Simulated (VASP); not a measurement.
# ScAl (Pm-3m) in VASP: notebook, part 2 of 2

VASP 6.6.1. The steps go on from the part before.

**3. Relaxation of cell and atoms, rev-vdW-DF2**

Input file INCAR:

```
SYSTEM = ScAl
PREC = Accurate
ENCUT = 600
EDIFF = 1E-7
ISMEAR = -1
SIGMA = 0.05
LREAL = .FALSE.
LASPH = .TRUE.
NELM = 60
ALGO = Normal
ISIF = 3
LWAVE = .FALSE.
LCHARG = .FALSE.
GGA = MK
LUSE_VDW = .TRUE.
AGGAC = 0.0
PARAM1 = 0.1234
PARAM2 = 0.711357
ZAB_VDW = -1.8867
IBRION = 2
NSW = 60
EDIFFG = -0.02
```

Input file KPOINTS:

```
regular mesh
0
G
  8 8 8
  0 0 0
```

Input file POSCAR:

```
ScAl
1.0
    3.3703489700      0.0000000000      0.0000000000
    0.0000000000      3.3703489700      0.0000000000
    0.0000000000      0.0000000000      3.3703489700
Sc Al
1 1
Direct
    0.5000000000      0.5000000000      0.5000000000
    0.0000000000      0.0000000000      0.0000000000
```

Potentials or basis: VASP PAW PBE potentials, release 64 (Sc_sv, Al).

Run with:

```
cat potpaw_PBE.64/Sc_sv/POTCAR potpaw_PBE.64/Al/POTCAR > POTCAR
mpirun -np 1 vasp_std > vasp.out
```

OUTCAR:

```text
SYSTEM = ScAl
   PREC = Accurate
   ENCUT = 600
   EDIFF = 1E-7
   ISMEAR = -1
   LREAL = .FALSE.
   LASPH = .TRUE.
   NELM = 60
   ISIF = 3
   GGA = MK
   IBRION = 2
   NSW = 60
   EDIFFG = -0.02

 ion  position               nearest neighbor table
   1  0.500  0.500  0.500-   2 2.92   2 2.92   2 2.92   2 2.92   2 2.92   2 2.92   2 2.92   2 2.92

   2  0.000  0.000  0.000-   1 2.92   1 2.92   1 2.92   1 2.92   1 2.92   1 2.92   1 2.92   1 2.92

  LATTYP: Found a simple cubic cell.
 ALAT       =     3.3703489700

  Lattice vectors:

 A1 = (   3.3703489700,   0.0000000000,   0.0000000000)
 A2 = (   0.0000000000,   3.3703489700,   0.0000000000)
 A3 = (   0.0000000000,   0.0000000000,   3.3703489700)

Analysis of symmetry for initial positions (statically):
=====================================================================
 Subroutine PRICEL returns:
 Original cell was already a primitive cell.

 Routine SETGRP: Setting up the symmetry group for a
 simple cubic supercell.

 Subroutine GETGRP returns: Found 48 space group operations
 (whereof 48 operations were pure point group operations)
 out of a pool of 48 trial point group operations.

The static configuration has the point symmetry O_h .

Analysis of symmetry for dynamics (positions and initial velocities):
=====================================================================
 Subroutine PRICEL returns:
 Original cell was already a primitive cell.

 Routine SETGRP: Setting up the symmetry group for a
 simple cubic supercell.

 Subroutine GETGRP returns: Found 48 space group operations
 (whereof 48 operations were pure point group operations)
 out of a pool of 48 trial point group operations.

The dynamic configuration has the point symmetry O_h .

 Subroutine INISYM returns: Found 48 space group operations
 (whereof 48 operations are pure point group operations),
 and found     1 'primitive' translations

----------------------------------------------------------------------------------------

                                     Primitive cell

  volume of cell :      38.2846

  direct lattice vectors                    reciprocal lattice vectors
     3.370348970  0.000000000  0.000000000     0.296705181  0.000000000  0.000000000
     0.000000000  3.370348970  0.000000000     0.000000000  0.296705181  0.000000000
     0.000000000  0.000000000  3.370348970     0.000000000  0.000000000  0.296705181

  length of vectors
     3.370348970  3.370348970  3.370348970     0.296705181  0.296705181  0.296705181

  position of ions in fractional coordinates (direct lattice)
     0.500000000  0.500000000  0.500000000
     0.000000000  0.000000000  0.000000000

  ion indices of the primitive-cell ions
   primitive index   ion index
                 1           1
                 2           2

----------------------------------------------------------------------------------------

 KPOINTS: regular mesh

Automatic generation of k-mesh.
 Grid dimensions read from file:
 generate k-points for:    8    8    8

 Generating k-lattice:

  Cartesian coordinates                     Fractional coordinates (reciprocal lattice)
     0.037088148  0.000000000  0.000000000     0.125000000  0.000000000  0.000000000
[... 49 lines left out ...]
 SYSTEM =  ScAl
   PREC   = accura    normal or accurate (medium, high low for compatibility)
   ISTART =      0    job   : 0-new  1-cont  2-samecut
   ICHARG =      2    charge: 1-file 2-atom 10-const
   ISPIN  =      1    spin polarized calculation?
   LNONCOLLINEAR =      F non collinear calculations
   LSORBIT =      F    spin-orbit coupling
   LASPH  =      T    aspherical Exc in radial PAW
   ENCUT  =  600.0 eV  44.10 Ry    6.64 a.u.   6.73  6.73  6.73*2*pi/ulx,y,z
   NELM   =     60;   NELMIN=  2; NELMDL= -5     # of ELM steps
   EDIFF  = 0.1E-06   stopping-criterion for ELM
   LREAL  =      F    real-space projection
   EDIFFG = -.2E-01   stopping-criterion for IOM
   NSW    =     60    number of steps for IOM
   IBRION =      2    ionic relax: 0-MD 1-quasi-New 2-CG
   NFREE  =      1    steps in history (QN), initial steepest desc. (CG)
   ISIF   =      3    stress and relaxation
   ISYM   =      2    0-nonsym 1-usesym 2-fastsym
   POTIM  = 0.5000    time-step for ionic-motion
   TEBEG  =    0.0;   TEEND  =   0.0 temperature during run
   PSTRESS=    0.0 pullay stress
   NELECT =      14.0000    total number of electrons
   NUPDOWN=      -1.0000    fix difference up-down
   EMIN   =  10.00;   EMAX   =-10.00  energy-range for DOS
   EFERMI =   0.00;   METHOD = LEGACY
   ISMEAR =    -1;   SIGMA  =   0.05  broadening in eV -4-tet -1-fermi 0-gaus
   EFERMI_NEDOS =   21; number of points for ismear=-14 and -15
   IALGO  =     38    algorithm
   IMIX   =      4    mixing-type and parameters
     AMIX     =   0.40;   BMIX     =  1.00
     AMIX_MAG =   1.60;   BMIX_MAG =  1.00
  volume/ion in A,a.u.               =      19.14       129.18
  Fermi-wavevector in a.u.,A,eV,Ry     =   1.170692  2.212287 18.647052  1.370520
  Thomas-Fermi vector in A             =   2.307147
   LORBIT       =      0    0 simple, 1 ext, 2 COOP (PROOUT), +10 PAW based schemes
   GGA     = MK    functional components
   LHFCALC =     F    Hartree Fock is set to
   AEXX    =    0.0000 exact exchange contribution
   IVDW_NL    =     1    kernel type
   BPARAM     = 6.3000
   IVDW    =     0    specifies the selected vdW correction
   LEPSILON=     F    determine dielectric tensor
   LRPA    =     F    only Hartree local field effects (RPA)
 conjugate gradient relaxation of ions
 non-spin polarized calculation
  energy-cutoff  :      600.00
  volume of cell :       38.28
 maximum number of plane-waves:      1328
 NGX is ok and might be reduce to    28
   NGX = 13   NGY = 13   NGZ = 13

--------------------------------------- Ionic step        1  -------------------------------------------

 number of electron      14.0000002 magnetization

 Free energy of the ion-electron system (eV)
  ---------------------------------------------------
  ext. energy  EPLUGINS =         0.00000000
  ---------------------------------------------------
  free energy    TOTEN  =        -7.46346240 eV

  energy without entropy =       -7.45436853  energy(sigma->0) =       -7.45891547

------------------------ aborting loop because EDIFF is reached ----------------------------------------

  FORCE on cell =-STRESS in cart. coord.  units (eV):
  Direction    XX          YY          ZZ          XY          YZ          ZX
  --------------------------------------------------------------------------------------
  -------------------------------------------------------------------------------------
  Total       -0.1483318     -0.1483318     -0.1483318     -0.0000000      0.0000000     -0.0000000
  in kB       -6.2075491     -6.2075491     -6.2075491     -0.0000000      0.0000000     -0.0000000
  external PRESSURE =      -6.2075491 kB  Pullay stress =       0.0000000 kB
[... 63 lines left out ...]
--------------------------------------- Ionic step        3  -------------------------------------------

 number of electron      14.0000002 magnetization

 Free energy of the ion-electron system (eV)
  ---------------------------------------------------
  ext. energy  EPLUGINS =         0.00000000
  ---------------------------------------------------
  free energy    TOTEN  =        -7.46406688 eV

  energy without entropy =       -7.45514819  energy(sigma->0) =       -7.45960754

 E-fermi :   6.0520     XC(G=0): -10.3944

 val. band max:        6.0311314578   @ k =   0.5000   0.1250   0.1250
 cond. band min:       6.0915208492   @ k =   0.5000   0.3750   0.1250
 fundamental gap:      0.0603893914
 Fermi energy:         6.0520192209

 k-point     1 :       0.0000    0.0000    0.0000
  band No.  band energies     occupation
      1     -43.2296      2.00000
      2     -21.9216      2.00000
      3     -21.9216      2.00000
      4     -21.9216      2.00000
      5      -2.4304      2.00000
      6       5.3666      2.00000
      7       5.3666      2.00000
      8       8.7433      0.00000
      9       8.7433      0.00000
     10       8.7433      0.00000
     11       9.8153      0.00000
[... 309 lines left out ...]
 k-point    24 :       0.5000    0.3750    0.1250
  band No.  band energies     occupation
      1     -43.1993      2.00000
      2     -22.0789      2.00000
      3     -22.0500      2.00000
      4     -21.9159      2.00000
      5       1.2764      2.00000
      6       3.4730      2.00000
      7       4.4520      2.00000
      8       6.0915      0.62432
      9       7.5938      0.00000
     10       7.7222      0.00000
     11       9.7560      0.00000

 [... further k-points ...]

------------------------ aborting loop because EDIFF is reached ----------------------------------------

  FORCE on cell =-STRESS in cart. coord.  units (eV):
  Direction    XX          YY          ZZ          XY          YZ          ZX
  --------------------------------------------------------------------------------------
  -------------------------------------------------------------------------------------
  Total        0.0010088      0.0010088      0.0010088      0.0000000      0.0000000      0.0000000
  in kB        0.0425602      0.0425602      0.0425602      0.0000000      0.0000000      0.0000000
  external PRESSURE =       0.0425602 kB  Pullay stress =       0.0000000 kB
[... 21 lines left out ...]
  energy  without entropy=       -7.4551481934  energy(sigma->0) =       -7.45960754

Total vdW correction in eV:      2.1424639

 reached required accuracy - stopping structural energy minimisation
```

OSZICAR:

```text
N       E                     dE             d eps       ncg     rms          rms(c)
DAV:   1     0.159944116635E+03    0.15994E+03   -0.72582E+03   778   0.134E+03
DAV:   2    -0.435291668001E+01   -0.16430E+03   -0.16139E+03   842   0.415E+02
DAV:   3    -0.848089044749E+01   -0.41280E+01   -0.39862E+01  1193   0.849E+01
DAV:   4    -0.856340335002E+01   -0.82513E-01   -0.82070E-01  1262   0.870E+00
[... 24 lines left out ...]
DAV:   3    -0.746408093381E+01    0.36285E-04   -0.50169E-05  1144   0.854E-02    0.243E-02
DAV:   4    -0.746406742418E+01    0.13510E-04   -0.33779E-05   903   0.539E-02    0.642E-03
DAV:   5    -0.746406706426E+01    0.35992E-06   -0.69677E-07  1162   0.117E-02    0.261E-03
DAV:   6    -0.746406685250E+01    0.21176E-06   -0.23474E-08   424   0.169E-03    0.319E-04
DAV:   7    -0.746406688193E+01   -0.29424E-07   -0.10996E-08   421   0.234E-03
   3 F= -.74640669E+01 E0= -.74596075E+01  d E =-.604479E-03
```

CONTCAR:

```text
ScAl
   1.00000000000000
     3.3612819876423199   -0.0000000000000000   -0.0000000000000000
    -0.0000000000000000    3.3612819876423199   -0.0000000000000000
     0.0000000000000000    0.0000000000000000    3.3612819876423199
  Sc              Al
     1     1
Direct
     0.5000000000000000    0.5000000000000000    0.5000000000000000
     0.0000000000000000    0.0000000000000000    0.0000000000000000

  0.00000000E+00  0.00000000E+00  0.00000000E+00
  0.00000000E+00  0.00000000E+00  0.00000000E+00
```

Wall time 76 s (1 thread of Intel Xeon Platinum 8488C (Sapphire Rapids), shared host); peak memory 0.33 GiB.

What came out:

```yaml
Free_energy: -7.4641 eV
Relaxed_volume: 18.99 Å³/atom
Relaxed_cell: a = 3.361 Å, b = 3.361 Å, c = 3.361 Å, α = 90.00°, β = 90.00°, γ = 90.00°
Space_group_after_relaxing_to_0.05_Å: Pm-3m (No. 221)
Energy_gained_by_relaxing: 0.3 meV/atom
Ionic_steps: 3
Pressure_after_relaxing: 0.0 GPa
Band_gap_on_the_k_mesh: none (metal or under the smearing width)
```

Step by step:
| step | energy change (eV) | largest force (eV/Å) | pressure (GPa) | volume (Å³) |
| --- | --- | --- | --- | --- |
| 1 | 0.0000 | 0.0000 | -0.62 | 38.28 |
| 2 | -0.0005 | 0.0000 | 0.21 | 37.88 |
| 3 | -0.0006 | 0.0000 | 0.00 | 37.98 |

Final structure:
```cif
data_structure
_symmetry_space_group_name_H-M 'P 1'
_symmetry_Int_Tables_number 1
_cell_length_a 3.3613
_cell_length_b 3.3613
_cell_length_c 3.3613
_cell_angle_alpha 90.000
_cell_angle_beta 90.000
_cell_angle_gamma 90.000
_cell_volume 37.98
loop_
_atom_site_label
_atom_site_type_symbol
_atom_site_fract_x
_atom_site_fract_y
_atom_site_fract_z
_atom_site_occupancy
Sc1 Sc 0.50000 0.50000 0.50000 1
Al1 Al 0.00000 0.00000 0.00000 1
```

Levels at points of the mesh, in eV from the Fermi level:
```tsv
k point	band 4	band 5	band 6	band 7	band 8	band 9	band 10	band 11
(0.00, 0.00, 0.00)	-27.97	-8.48	-0.69	-0.69	2.69	2.69	2.69	3.76
(0.50, 0.00, 0.00)	-27.96	-5.69	-4.55	0.25	0.76	0.76	2.92	3.78
(0.50, 0.50, 0.00)	-27.94	-4.74	-1.84	-1.84	-0.82	1.52	1.52	3.66
(0.50, 0.50, 0.50)	-28.11	-2.57	-2.57	-2.57	-0.47	2.99	2.99	2.99
```

Caveat: the PAW data sets were made with another functional, which shifts forces and pressure a little.

**4. Single point, PBEsol**

Input file INCAR:

```
SYSTEM = ScAl
PREC     = Accurate       ! precision mode
ENCUT    = 900            ! plane-wave cutoff, eV
EDIFF    = 1E-8           ! SCF threshold, eV
ISMEAR   = 1              ! smearing method
SIGMA    = 0.05           ! smearing width, eV
LREAL    = .False.        ! projectors in reciprocal space
LASPH    = .True.         ! aspherical terms in the spheres
NELM     = 100            ! most SCF steps
ALGO     = Normal         ! electronic algorithm
ISIF     = 2              ! what is computed and relaxed
LWAVE    = .False.        ! write WAVECAR
LCHARG   = .False.        ! write CHGCAR
GGA      = PS             ! functional
ADDGRID  = .False.
```

Input file KPOINTS:

```
Automatic mesh
0
Gamma
  11 11 11
  0 0 0
```

POSCAR is that of step 3.

Run with:

```
cat potpaw_PBE.64/Sc_sv/POTCAR potpaw_PBE.64/Al/POTCAR > POTCAR
mpirun -np 1 vasp_std > vasp.out
```

Run time: 29 s. Hardware: 1 thread of Intel Xeon Platinum 8488C (Sapphire Rapids), shared host; peak memory 0.24 GiB.

It converged, with:

```yaml
Free_energy: -11.6173 eV
Pressure: -1.6 GPa
Band_gap_on_the_k_mesh: none (metal or under the smearing width)
```

Levels at points of the mesh, in eV from the Fermi level:
```tsv
k point	band 4	band 5	band 6	band 7	band 8	band 9	band 10	band 11
(0.00, 0.00, 0.00)	-27.90	-8.44	-0.67	-0.67	2.72	2.72	2.72	3.75
```

Caveat: the PAW data sets were made with another functional, which shifts forces and pressure a little.

**5. Single point, PBEsol**

INCAR, as its differences from that of step 4:

```diff
@@ -2,6 +2,6 @@
 PREC     = Accurate       ! precision mode
-ENCUT    = 900            ! plane-wave cutoff, eV
-EDIFF    = 1E-8           ! SCF threshold, eV
+ENCUT    = 250            ! plane-wave cutoff, eV
+EDIFF    = 1E-6           ! SCF threshold, eV
 ISMEAR   = 1              ! smearing method
-SIGMA    = 0.05           ! smearing width, eV
+SIGMA    = 0.2            ! smearing width, eV
 LREAL    = .False.        ! projectors in reciprocal space
```

Input file KPOINTS:

```
Automatic mesh
0
Gamma
  3 3 3
  0 0 0
```

POSCAR is that of step 4.

Run with:

```
cat potpaw_PBE.64/Sc_sv/POTCAR potpaw_PBE.64/Al/POTCAR > POTCAR
mpirun -np 1 vasp_std > vasp.out
```

It took 2.1 s on 1 thread of Intel Xeon Platinum 8488C (Sapphire Rapids), shared host; peak memory 0.11 GiB.

These settings aren't checked as converged: the numbers below hold their error.

Results:

| Item | Value |
| --- | --- |
| Free energy | -11.7360 eV |
| Band gap on the k mesh | 0.42 eV, indirect (least direct gap 1.08 eV) |

Caveat: the k mesh is coarse (spacing up to 0.62 Å⁻¹), so the values aren't converged; the cutoff is under 1.25 times the usual one of these potentials, so pressure, stress and relaxed cells hold a basis-set (Pulay) error; the PAW data sets were made with another functional, which shifts forces and pressure a little; an odd mesh through Γ misses points on the zone boundary, where band edges often lie.

**6. Single point, PBEsol**

INCAR, as its differences from that of step 5:

```diff
@@ -2,3 +2,3 @@
 PREC     = Accurate       ! precision mode
-ENCUT    = 250            ! plane-wave cutoff, eV
+ENCUT    = 300            ! plane-wave cutoff, eV
 EDIFF    = 1E-6           ! SCF threshold, eV
```

KPOINTS is that of step 5.

POSCAR is that of step 5.

Potentials or basis: VASP PAW PBE potentials, release 64 (Sc_sv, Al).

Run with:

```
cat potpaw_PBE.64/Sc_sv/POTCAR potpaw_PBE.64/Al/POTCAR > POTCAR
mpirun -np 1 vasp_std > vasp.out
```

Run time: 2.3 s. Hardware: 1 thread of Intel Xeon Platinum 8488C (Sapphire Rapids), shared host; peak memory 0.12 GiB.

The run converged, but some of its settings lie outside the range that counts as converged, so its numbers aren't taken as properties of the crystal.

What came out:

* Free energy: -11.7395 eV
* Pressure: -3.2 GPa
* Band gap on the k mesh: 0.42 eV, indirect (least direct gap 1.08 eV)

Caveat: the k mesh is coarse (spacing up to 0.62 Å⁻¹), so the values aren't converged; the PAW data sets were made with another functional, which shifts forces and pressure a little; an odd mesh through Γ misses points on the zone boundary, where band edges often lie.

**7. Summary**

```tsv
task	level	cell	k mesh	cutoff (eV)	smearing	gap on the mesh (eV)	pressure (GPa)	relaxed volume (Å³/atom)
relaxation of cell and atoms	vdW-DF-cx	relaxed	8 × 8 × 8	600	fermi-dirac 0.05 eV	none	0.0	18.88
relaxation of cell and atoms	rev-vdW-DF2	relaxed	8 × 8 × 8	600	fermi-dirac 0.05 eV	none	0.0	18.99
single point	PBEsol	as given	11 × 11 × 11	900	methfessel-paxton 0.05 eV	none	-1.6	-
```

Alike in all rows: potentials or basis VASP PAW PBE potentials, release 64 (Sc_sv, Al); no spin polarisation.

Caveats: the PAW data sets were made with another functional, which shifts forces and pressure a little.

Total energies depend on the potentials used, so only differences within one code and one set of settings carry meaning.
